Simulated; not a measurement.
Calculated electric field gradients for SeO2

The cell is a computed structure from the Materials Project (it need not be an observed phase), atoms as given.

```yaml
crystal:
  lattice:
    - [8.67629, 0.00000, 0.00000]
    - [0.00000, 8.77265, 0.00000]
    - [0.00000, 0.00000, 5.20779]
  atoms:
    - { symbol: Se, position: [0.78124, 0.86436, 0.00000] }
    - { symbol: Se, position: [0.71876, 0.36436, 0.00000] }
    - { symbol: Se, position: [0.87732, 0.21332, 0.50000] }
    - { symbol: Se, position: [0.62268, 0.71332, 0.50000] }
    - { symbol: Se, position: [0.12268, 0.78668, 0.50000] }
    - { symbol: Se, position: [0.28124, 0.63564, 0.00000] }
    - { symbol: Se, position: [0.21876, 0.13564, 0.00000] }
    - { symbol: Se, position: [0.37732, 0.28668, 0.50000] }
    - { symbol: O, position: [0.06515, 0.18286, 0.50000] }
    - { symbol: O, position: [0.67913, 0.54768, 0.00000] }
    - { symbol: O, position: [0.86985, 0.36053, 0.24976] }
    - { symbol: O, position: [0.86985, 0.36053, 0.75024] }
    - { symbol: O, position: [0.43485, 0.68286, 0.50000] }
    - { symbol: O, position: [0.36985, 0.13947, 0.75024] }
    - { symbol: O, position: [0.36985, 0.13947, 0.24976] }
    - { symbol: O, position: [0.32087, 0.45232, 0.00000] }
    - { symbol: O, position: [0.56515, 0.31714, 0.50000] }
    - { symbol: O, position: [0.93485, 0.81714, 0.50000] }
    - { symbol: O, position: [0.13015, 0.63947, 0.75024] }
    - { symbol: O, position: [0.63015, 0.86053, 0.24976] }
    - { symbol: O, position: [0.17913, 0.95232, 0.00000] }
    - { symbol: O, position: [0.13015, 0.63947, 0.24976] }
    - { symbol: O, position: [0.63015, 0.86053, 0.75024] }
    - { symbol: O, position: [0.82087, 0.04768, 0.00000] }
```

Atom numbers follow the list; atoms alike are taken as one site, whose name carries the number of the first.

All values are calculated (DFT, PBE, plane waves and PAW, scalar-relativistic, 420 eV cutoff, Γ-centred 3×2×4 k-points, Fermi–Dirac smearing 0.02 eV), not measured.

V_zz is the principal component of the electric field gradient with the largest magnitude, η = (V_xx − V_yy)/V_zz and C_Q = eQV_zz/h. Directions are in the Cartesian axes of the cell vectors above, for the atom listed; none is given where the gradient is under 0.02 or η is above 0.95.

Q: Which values are expected at the nuclei?

A: 

```json
{"site": "Se1", "first atom": "1", "first shell": "3 O at 1.64–1.85 Å", "V_zz (10²¹ V/m²)": "-35.4", "η": "0.21", "direction of V_zz (x, y, z)": "-0.44 0.90 0.00"}
{"site": "Se3", "first atom": "3", "first shell": "3 O at 1.65–1.84 Å", "V_zz (10²¹ V/m²)": "-35.0", "η": "0.21", "direction of V_zz (x, y, z)": "0.87 0.50 0.00"}
{"site": "O9", "first atom": "9", "first shell": "1 Se at 1.65 Å", "V_zz (10²¹ V/m²)": "13.44", "η": "0.25", "direction of V_zz (x, y, z)": "0.98 -0.21 0.00"}
{"site": "O10", "first atom": "10", "first shell": "1 Se at 1.64 Å", "V_zz (10²¹ V/m²)": "13.42", "η": "0.24", "direction of V_zz (x, y, z)": "-0.28 0.96 0.00"}
{"site": "O11", "first atom": "11", "first shell": "2 Se at 1.84–1.85 Å, angle 123°", "V_zz (10²¹ V/m²)": "14.55", "η": "0.90", "direction of V_zz (x, y, z)": "0.42 -0.42 0.81"}
```

At O9 and O10 V_zz points along its bond to Se (within 5°) in each case.

The largest force is 0.3 eV/Å, so the atoms aren't at the calculated equilibrium and relaxing them would move these values.

Timing: the run behind this (24 atoms in its input) needed 64 s of wall time on one thread of Arm Neoverse V2. Command: `dft run input.yaml --threads 1 --pin off --max-ram 3072MiB --backend cpu --events-out ev --progress --plain --runs-dir out`. The host was shared, so the time is rough. The program was a development build.
